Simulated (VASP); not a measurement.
# MgO2 (Pa-3) in VASP: further runs

One crystal, MgO2, is run at these levels: PBE; tasks: relaxation of cell and atoms.

Everything below comes from runs of VASP 6.6.1. Logs are shortened: lines on timing, memory, paths and dates and some standing lists are left out, and cuts for length are marked.

## 1. The structure

It takes space group Pa-3 (No. 205, cubic). The conventional cell has a = 4.829 Å, b = 4.829 Å, c = 4.829 Å, α = 90.00°, β = 90.00°, γ = 90.00°. Mg (site symmetry -3) has 6 O at 2.07 Å as nearest neighbours. Around O (site symmetry 3) lie 1 O at 1.50 Å.

The cell is a database's computed one.

## 2. Relaxation of cell and atoms, PBE

Input file INCAR:

```
PREC = Accurate
ENCUT = 580
EDIFF = 1E-6
ISMEAR = -1
SIGMA = 0.05
LREAL = F
LASPH = T
NELM = 100
ALGO = Normal
ISIF = 3
LWAVE = F
LCHARG = F
GGA = PE
IBRION = 2
NSW = 40
EDIFFG = -0.01
```

Input file KPOINTS:

```
regular mesh
0
Gamma
  6 6 6
```

Input file POSCAR:

```
MgO2
1.0
    4.8286124700      0.0000000000      0.0000000000
    0.0000000000      4.8286124700      0.0000000000
    0.0000000000      0.0000000000      4.8286124700
Mg O
4 8
Direct
    0.0000000000      0.0000000000      0.0000000000
    0.5000000000      0.0000000000      0.5000000000
    0.5000000000      0.5000000000      0.0000000000
    0.0000000000      0.5000000000      0.5000000000
    0.5894244400      0.9105755600      0.0894244400
    0.9105755600      0.0894244400      0.5894244400
    0.0894244400      0.5894244400      0.9105755600
    0.4105755600      0.4105755600      0.4105755600
    0.5894244400      0.5894244400      0.5894244400
    0.9105755600      0.4105755600      0.0894244400
    0.0894244400      0.9105755600      0.4105755600
    0.4105755600      0.0894244400      0.9105755600
```

Potentials or basis: VASP PAW PBE potentials, release 64 (Mg, O).

Started as:

```
> cat potpaw_PBE.64/Mg/POTCAR potpaw_PBE.64/O/POTCAR > POTCAR
> mpirun -np 1 vasp_std > vasp.out
```

OUTCAR:

```text
PREC = Accurate
   ENCUT = 580
   EDIFF = 1E-6
   ISMEAR = -1
   LREAL = F
   LASPH = T
   NELM = 100
   ISIF = 3
   GGA = PE
   IBRION = 2
   NSW = 40
   EDIFFG = -0.01

 ion  position               nearest neighbor table
   1  0.000  0.000  0.000-   5 2.07   6 2.07   7 2.07  10 2.07  11 2.07  12 2.07   2 3.41   3 3.41
                             4 3.41   2 3.41   4 3.41   3 3.41   4 3.41   4 3.41   2 3.41   3 3.41
   2  0.500  0.000  0.500-   5 2.07   6 2.07   8 2.07   9 2.07  11 2.07  12 2.07   1 3.41   3 3.41
                             4 3.41   1 3.41   3 3.41   3 3.41   4 3.41   3 3.41   1 3.41   4 3.41
   3  0.500  0.500  0.000-   5 2.07   7 2.07   8 2.07   9 2.07  10 2.07  12 2.07   1 3.41   2 3.41
                             4 3.41   2 3.41   4 3.41   1 3.41   2 3.41   2 3.41   1 3.41   4 3.41
   4  0.000  0.500  0.500-   6 2.07   7 2.07   8 2.07   9 2.07  10 2.07  11 2.07   1 3.41   2 3.41
                             3 3.41   1 3.41   3 3.41   1 3.41   2 3.41   1 3.41   2 3.41   3 3.41
   5  0.589  0.911  0.089-  12 1.50   2 2.07   3 2.07   1 2.07
   6  0.911  0.089  0.589-  11 1.50   2 2.07   4 2.07   1 2.07
   7  0.089  0.589  0.911-  10 1.50   3 2.07   4 2.07   1 2.07
   8  0.411  0.411  0.411-   9 1.50   3 2.07   4 2.07   2 2.07
   9  0.589  0.589  0.589-   8 1.50   3 2.07   4 2.07   2 2.07
  10  0.911  0.411  0.089-   7 1.50   3 2.07   4 2.07   1 2.07
  11  0.089  0.911  0.411-   6 1.50   2 2.07   4 2.07   1 2.07
  12  0.411  0.089  0.911-   5 1.50   2 2.07   3 2.07   1 2.07

  LATTYP: Found a simple cubic cell.
 ALAT       =     4.8286124700

  Lattice vectors:

 A1 = (   4.8286124700,   0.0000000000,   0.0000000000)
 A2 = (   0.0000000000,   4.8286124700,   0.0000000000)
 A3 = (   0.0000000000,   0.0000000000,   4.8286124700)

Analysis of symmetry for initial positions (statically):
=====================================================================
 Subroutine PRICEL returns:
 Original cell was already a primitive cell.

 Routine SETGRP: Setting up the symmetry group for a
 simple cubic supercell.

 Subroutine GETGRP returns: Found 24 space group operations
 (whereof  6 operations were pure point group operations)
 out of a pool of 48 trial point group operations.

The static configuration has the point symmetry S_6 .
 The point group associated with its full space group is T_h .

Analysis of symmetry for dynamics (positions and initial velocities):
=====================================================================
 Subroutine PRICEL returns:
 Original cell was already a primitive cell.

 Routine SETGRP: Setting up the symmetry group for a
 simple cubic supercell.

 Subroutine GETGRP returns: Found 24 space group operations
 (whereof  6 operations were pure point group operations)
 out of a pool of 48 trial point group operations.

The dynamic configuration has the point symmetry S_6 .
 The point group associated with its full space group is T_h .

 Subroutine INISYM returns: Found 24 space group operations
 (whereof  6 operations are pure point group operations),
 and found     1 'primitive' translations

----------------------------------------------------------------------------------------

                                     Primitive cell

  volume of cell :     112.5815

  direct lattice vectors                    reciprocal lattice vectors
     4.828612470  0.000000000  0.000000000     0.207098831  0.000000000  0.000000000
     0.000000000  4.828612470  0.000000000     0.000000000  0.207098831  0.000000000
     0.000000000  0.000000000  4.828612470     0.000000000  0.000000000  0.207098831

  length of vectors
     4.828612470  4.828612470  4.828612470     0.207098831  0.207098831  0.207098831

  position of ions in fractional coordinates (direct lattice)
     0.000000000  0.000000000  0.000000000
     0.500000000  0.000000000  0.500000000
     0.500000000  0.500000000  0.000000000
     0.000000000  0.500000000  0.500000000
     0.589424440  0.910575560  0.089424440
     0.910575560  0.089424440  0.589424440
     0.089424440  0.589424440  0.910575560
     0.410575560  0.410575560  0.410575560
     0.589424440  0.589424440  0.589424440
     0.910575560  0.410575560  0.089424440
     0.089424440  0.910575560  0.410575560
     0.410575560  0.089424440  0.910575560

  ion indices of the primitive-cell ions
   primitive index   ion index
                 1           1
                 2           2
                 3           3
                 4           4
                 5           5
                 6           6
                 7           7
                 8           8
                 9           9
                10          10
                11          11
                12          12

----------------------------------------------------------------------------------------

 KPOINTS: regular mesh

Automatic generation of k-mesh.
 Grid dimensions read from file:
 generate k-points for:    6    6    6

 Generating k-lattice:

  Cartesian coordinates                     Fractional coordinates (reciprocal lattice)
     0.034516472  0.000000000  0.000000000     0.166666667  0.000000000  0.000000000
     0.000000000  0.034516472  0.000000000     0.000000000  0.166666667  0.000000000
     0.000000000  0.000000000  0.034516472     0.000000000  0.000000000  0.166666667

  Length of vectors
     0.034516472  0.034516472  0.034516472

  Shift w.r.t. Gamma in fractional coordinates (k-lattice)
     0.000000000  0.000000000  0.000000000

 Subroutine IBZKPT returns following result:
 ===========================================

 Found     24 irreducible k-points:

 Following reciprocal coordinates:
            Coordinates               Weight
  0.000000  0.000000  0.000000      1.000000
  0.166667  0.000000  0.000000      6.000000
  0.333333  0.000000  0.000000      6.000000
  0.500000  0.000000  0.000000      3.000000
  0.166667  0.166667  0.000000     12.000000
  0.333333  0.166667  0.000000     12.000000
[... 16 lines left out ...]
  0.500000  0.500000  0.333333      6.000000
  0.500000  0.500000  0.500000      1.000000
   k-points           NKPTS =     24   k-points in BZ     NKDIM =     24   number of bands    NBANDS=     35
   number of dos      NEDOS =    301   number of ions     NIONS =     12
   total plane-waves  NPLWV =  64000
   dimension x,y,z NGX =    40 NGY =   40 NGZ =   40
   dimension x,y,z NGXF=    80 NGYF=   80 NGZF=   80
   ions per type =               4   8
   NGX,Y,Z   is equivalent  to a cutoff of  13.77, 13.77, 13.77 a.u.
   NGXF,Y,Z  is equivalent  to a cutoff of  27.54, 27.54, 27.54 a.u.
 SYSTEM =  unknown system
   PREC   = accura    normal or accurate (medium, high low for compatibility)
   ISTART =      0    job   : 0-new  1-cont  2-samecut
   ICHARG =      2    charge: 1-file 2-atom 10-const
   ISPIN  =      1    spin polarized calculation?
   LNONCOLLINEAR =      F non collinear calculations
   LSORBIT =      F    spin-orbit coupling
   LASPH  =      T    aspherical Exc in radial PAW
   ENCUT  =  580.0 eV  42.63 Ry    6.53 a.u.   9.48  9.48  9.48*2*pi/ulx,y,z
   NELM   =    100;   NELMIN=  2; NELMDL= -5     # of ELM steps
   EDIFF  = 0.1E-05   stopping-criterion for ELM
   LREAL  =      F    real-space projection
   EDIFFG = -.1E-01   stopping-criterion for IOM
   NSW    =     40    number of steps for IOM
   IBRION =      2    ionic relax: 0-MD 1-quasi-New 2-CG
   NFREE  =      1    steps in history (QN), initial steepest desc. (CG)
   ISIF   =      3    stress and relaxation
   ISYM   =      2    0-nonsym 1-usesym 2-fastsym
   POTIM  = 0.5000    time-step for ionic-motion
   TEBEG  =    0.0;   TEEND  =   0.0 temperature during run
   PSTRESS=    0.0 pullay stress
   NELECT =      56.0000    total number of electrons
   NUPDOWN=      -1.0000    fix difference up-down
   EMIN   =  10.00;   EMAX   =-10.00  energy-range for DOS
   EFERMI =   0.00;   METHOD = LEGACY
   ISMEAR =    -1;   SIGMA  =   0.05  broadening in eV -4-tet -1-fermi 0-gaus
   EFERMI_NEDOS =   21; number of points for ismear=-14 and -15
   IALGO  =     38    algorithm
   IMIX   =      4    mixing-type and parameters
     AMIX     =   0.40;   BMIX     =  1.00
     AMIX_MAG =   1.60;   BMIX_MAG =  1.00
  volume/ion in A,a.u.               =       9.38        63.31
  Fermi-wavevector in a.u.,A,eV,Ry     =   1.297125  2.451211 22.892254  1.682533
  Thomas-Fermi vector in A             =   2.428537
   LORBIT       =      0    0 simple, 1 ext, 2 COOP (PROOUT), +10 PAW based schemes
   GGA     = PE    functional components
   LHFCALC =     F    Hartree Fock is set to
   AEXX    =    0.0000 exact exchange contribution
   IVDW    =     0    specifies the selected vdW correction
   LEPSILON=     F    determine dielectric tensor
   LRPA    =     F    only Hartree local field effects (RPA)
 conjugate gradient relaxation of ions
 non-spin polarized calculation
  energy-cutoff  :      580.00
  volume of cell :      112.58
 maximum number of plane-waves:      3596
 NGX is ok and might be reduce to    40
   NGX = 19   NGY = 19   NGZ = 19

--------------------------------------- Ionic step        1  -------------------------------------------

 number of electron      55.9999988 magnetization

 Free energy of the ion-electron system (eV)
  ---------------------------------------------------
  ext. energy  EPLUGINS =         0.00000000
  ---------------------------------------------------
  free energy    TOTEN  =       -66.22290317 eV

  energy without entropy =      -66.22290317  energy(sigma->0) =      -66.22290317

------------------------ aborting loop because EDIFF is reached ----------------------------------------

  FORCE on cell =-STRESS in cart. coord.  units (eV):
  Direction    XX          YY          ZZ          XY          YZ          ZX
  --------------------------------------------------------------------------------------
  -------------------------------------------------------------------------------------
  Total        3.5917350      3.5917350      3.5917350      0.0000000      0.0000000      0.0000000
  in kB       51.1149359     51.1149359     51.1149359      0.0000000      0.0000000      0.0000000
  external PRESSURE =      51.1149359 kB  Pullay stress =       0.0000000 kB
[... 169 lines left out ...]
  energy  without entropy=      -66.2828249420  energy(sigma->0) =      -66.28282494

--------------------------------------- Ionic step        5  -------------------------------------------

 number of electron      55.9999954 magnetization

 Free energy of the ion-electron system (eV)
  ---------------------------------------------------
  ext. energy  EPLUGINS =         0.00000000
  ---------------------------------------------------
  free energy    TOTEN  =       -66.28595266 eV

  energy without entropy =      -66.28595266  energy(sigma->0) =      -66.28595266

 E-fermi :   3.7550     XC(G=0): -10.6071

 val. band max:        2.6751624228   @ k =   0.0000   0.0000   0.0000
 cond. band min:       6.4820847156   @ k =   0.3333   0.1667   0.1667
 fundamental gap:      3.8069222928
 Fermi energy:         3.7549687070

 k-point     1 :       0.0000    0.0000    0.0000
  band No.  band energies     occupation
      1     -18.2315      2.00000
      2     -17.4831      2.00000
      3     -17.4831      2.00000
      4     -17.4831      2.00000
      5     -12.0362      2.00000
      6     -12.0362      2.00000
[... 940 lines left out ...]
  FREE ENERGIE OF THE ION-ELECTRON SYSTEM (eV)
  ---------------------------------------------------
  free  energy   TOTEN  =       -66.2859526614 eV

  energy  without entropy=      -66.2859526613  energy(sigma->0) =      -66.28595266

 reached required accuracy - stopping structural energy minimisation
```

Run time: 4.9 min. Hardware: 1 thread of Intel Xeon Platinum 8259CL at 2.50GHz (Skylake/Cascade Lake), shared host; peak memory 0.29 GiB.

Results:

- Free energy: -66.2860 eV
- Relaxed volume: 9.73 Å³/atom
- Relaxed cell: a = 4.887 Å, b = 4.887 Å, c = 4.887 Å, α = 90.00°, β = 90.00°, γ = 90.00°
- Space group after relaxing (to 0.05 Å): Pa-3 (No. 205)
- Energy gained by relaxing: 5.3 meV/atom
- Ionic steps: 5
- Pressure after relaxing: 0.0 GPa
- Band gap on the k mesh: 3.81 eV, indirect (least direct gap 3.92 eV)

Step by step:
```tsv
step	energy change (eV)	largest force (eV/Å)	pressure (GPa)	volume (Å³)
1	0.0000	0.0773	5.11	112.58
2	-0.0489	0.3534	-1.43	117.53
3	-0.0565	0.2437	0.24	116.16
4	-0.0599	0.1752	-0.14	117.09
5	-0.0630	0.0001	0.03	116.71
```

Final structure:
```
CELL_PARAMETERS angstrom
4.88696 0.00000 0.00000
0.00000 4.88696 0.00000
0.00000 0.00000 4.88696
ATOMIC_POSITIONS crystal
Mg 0.00000 0.00000 0.00000
Mg 0.50000 0.00000 0.50000
Mg 0.50000 0.50000 0.00000
Mg 0.00000 0.50000 0.50000
O 0.58900 0.91100 0.08900
O 0.91100 0.08900 0.58900
O 0.08900 0.58900 0.91100
O 0.41100 0.41100 0.41100
O 0.58900 0.58900 0.58900
O 0.91100 0.41100 0.08900
O 0.08900 0.91100 0.41100
O 0.41100 0.08900 0.91100
```

A k mesh can miss the band edges. PBE gaps usually lie below the measured ones, often by a third to a half.

## 3. Relaxation of cell and atoms, PBE

Input file INCAR:

```
SYSTEM = MgO2
PREC = Accurate
ENCUT = 600
EDIFF = 1E-7
ISMEAR = -1
SIGMA = 0.05
LREAL = .FALSE.
LASPH = .TRUE.
NELM = 60
ALGO = Normal
ISIF = 3
LWAVE = .FALSE.
LCHARG = .FALSE.
GGA = PE
IBRION = 2
NSW = 60
EDIFFG = -0.005
```

Input file KPOINTS:

```
regular mesh
0
G
  6 6 6
  0 0 0
```

POSCAR is that of step 2.

Potentials or basis: VASP PAW PBE potentials, release 64 (Mg_pv, O).

Started as:

```
> cat potpaw_PBE.64/Mg_pv/POTCAR potpaw_PBE.64/O/POTCAR > POTCAR
> mpirun -np 1 vasp_std > vasp.out
```

Run time: 9.8 min. Hardware: 1 thread of Intel Xeon Platinum 8259CL at 2.50GHz (Skylake/Cascade Lake), shared host; peak memory 0.31 GiB.

Results (log left out):

* Free energy: -66.1086 eV
* Relaxed volume: 9.75 Å³/atom
* Relaxed cell: a = 4.891 Å, b = 4.891 Å, c = 4.891 Å, α = 90.00°, β = 90.00°, γ = 90.00°
* Space group after relaxing (to 0.05 Å): Pa-3 (No. 205)
* Energy gained by relaxing: 6.1 meV/atom
* Ionic steps: 5
* Pressure after relaxing: 0.0 GPa
* Band gap on the k mesh: 3.81 eV, indirect (least direct gap 3.92 eV)

Step by step:
```
step  energy change (eV)  largest force (eV/Å)  pressure (GPa)  volume (Å³)
   1              0.0000                0.0430            5.45       112.58
   2             -0.0601                0.3333           -1.38       117.86
   3             -0.0663                0.2485            0.12       116.58
   4             -0.0688                0.2031           -0.03       117.39
   5             -0.0728                0.0008            0.02       117.04
```

Final structure:
```
Mg O
1.0
     4.89148    0.00000    0.00000
     0.00000    4.89148    0.00000
     0.00000    0.00000    4.89148
Mg O
4 8
Direct
  0.00000 0.00000 0.00000
  0.50000 0.00000 0.50000
  0.50000 0.50000 0.00000
  0.00000 0.50000 0.50000
  0.58887 0.91113 0.08887
  0.91113 0.08887 0.58887
  0.08887 0.58887 0.91113
  0.41113 0.41113 0.41113
  0.58887 0.58887 0.58887
  0.91113 0.41113 0.08887
  0.08887 0.91113 0.41113
  0.41113 0.08887 0.91113
```

Levels at points of the mesh, in eV from the valence-band top:
| k point | band 36 | band 37 | band 38 | band 39 | band 40 | band 41 | band 42 | band 43 | band 44 | band 45 |
| --- | --- | --- | --- | --- | --- | --- | --- | --- | --- | --- |
| (0.00, 0.00, 0.00) | -0.46 | -0.46 | -0.46 | 0.00 | 0.00 | 4.42 | 4.42 | 4.42 | 4.47 | 6.19 |
| (0.50, 0.00, 0.00) | -0.84 | -0.68 | -0.68 | -0.12 | -0.12 | 3.87 | 3.87 | 4.31 | 4.31 | 8.48 |
| (0.50, 0.50, 0.00) | -0.65 | -0.47 | -0.47 | -0.47 | -0.47 | 4.09 | 4.09 | 4.09 | 4.09 | 9.29 |
| (0.50, 0.50, 0.50) | -0.70 | -0.54 | -0.54 | -0.54 | -0.54 | 4.37 | 4.37 | 4.37 | 4.37 | 9.24 |

A k mesh can miss the band edges.

## 4. Relaxation of cell and atoms, PBE

Input file INCAR:

```
PREC     = Accurate       # precision mode
ENCUT    = 680            # plane-wave cutoff, eV
EDIFF    = 1E-7           # SCF threshold, eV
ISMEAR   = -1             # smearing method
SIGMA    = 0.05           # smearing width, eV
LREAL    = F              # projectors in reciprocal space
LASPH    = T              # aspherical terms in the spheres
NELM     = 100            # most SCF steps
ALGO     = Normal         # electronic algorithm
ISIF     = 3              # what is computed and relaxed
LWAVE    = F              # write WAVECAR
LCHARG   = F              # write CHGCAR
GGA      = PE             # functional
IBRION   = 2              # ionic algorithm
NSW      = 40             # ionic steps
EDIFFG   = -0.01          # ionic threshold
```

Input file KPOINTS:

```
regular mesh
0
Gamma
  6 6 6
```

POSCAR is that of step 3.

Potentials or basis: VASP PAW PBE potentials, release 64 (Mg_sv_GW, O_GW).

Started as:

```
> cat potpaw_PBE.64/Mg_sv_GW/POTCAR potpaw_PBE.64/O_GW/POTCAR > POTCAR
> mpirun -np 1 vasp_std > vasp.out
```

It took 13 min on 1 thread of Intel Xeon Platinum 8259CL at 2.50GHz (Skylake/Cascade Lake), shared host; peak memory 0.36 GiB.

Results (log left out):

```
Free energy                            : -122.8440 eV
Relaxed volume                         : 9.72 Å³/atom
Relaxed cell                           : a = 4.886 Å, b = 4.886 Å, c = 4.886 Å, α = 90.00°, β = 90.00°, γ = 90.00°
Space group after relaxing (to 0.05 Å) : Pa-3 (No. 205)
Energy gained by relaxing              : 5.1 meV/atom
Ionic steps                            : 5
Pressure after relaxing                : 0.0 GPa
Band gap on the k mesh                 : 3.85 eV, indirect (least direct gap 3.96 eV)
```

The path:
```csv
step,energy change (eV),largest force (eV/Å),pressure (GPa),volume (Å³)
1,0.0000,0.0307,4.90,112.58
2,-0.0546,0.2234,-1.10,117.32
3,-0.0574,0.1890,-0.07,116.43
4,-0.0576,0.1888,0.13,116.81
5,-0.0608,0.0002,0.02,116.62
```

Final structure:
```xyz
12
Lattice="4.8857 0.0000 0.0000 0.0000 4.8857 0.0000 0.0000 0.0000 4.8857" Properties=species:S:1:pos:R:3 pbc="T T T"
Mg    0.0000    0.0000    4.8857
Mg    2.4429    0.0000    2.4429
Mg    2.4429    2.4429    4.8857
Mg    0.0000    2.4429    2.4429
O     2.8764    4.4522    0.4336
O     4.4522    0.4336    2.8764
O     0.4336    2.8764    4.4522
O     2.0093    2.0093    2.0093
O     2.8764    2.8764    2.8764
O     4.4522    2.0093    0.4336
O     0.4336    4.4522    2.0093
O     2.0093    0.4336    4.4522
```

Levels at points of the mesh, in eV from the valence-band top:
```tsv
k point	band 41	band 42	band 43	band 44	band 45	band 46	band 47	band 48
(0.00, 0.00, 0.00)	-0.46	-0.46	0.00	0.00	4.47	4.47	4.47	4.51
(0.50, 0.00, 0.00)	-0.68	-0.68	-0.12	-0.12	3.91	3.91	4.36	4.36
(0.50, 0.50, 0.00)	-0.48	-0.48	-0.48	-0.48	4.13	4.13	4.13	4.13
(0.50, 0.50, 0.50)	-0.54	-0.54	-0.54	-0.54	4.42	4.42	4.42	4.42
```

A k mesh can miss the band edges. A hybrid or GW would open this gap; PBE tends to underestimate it.

(Continued in part 2 of 2.)
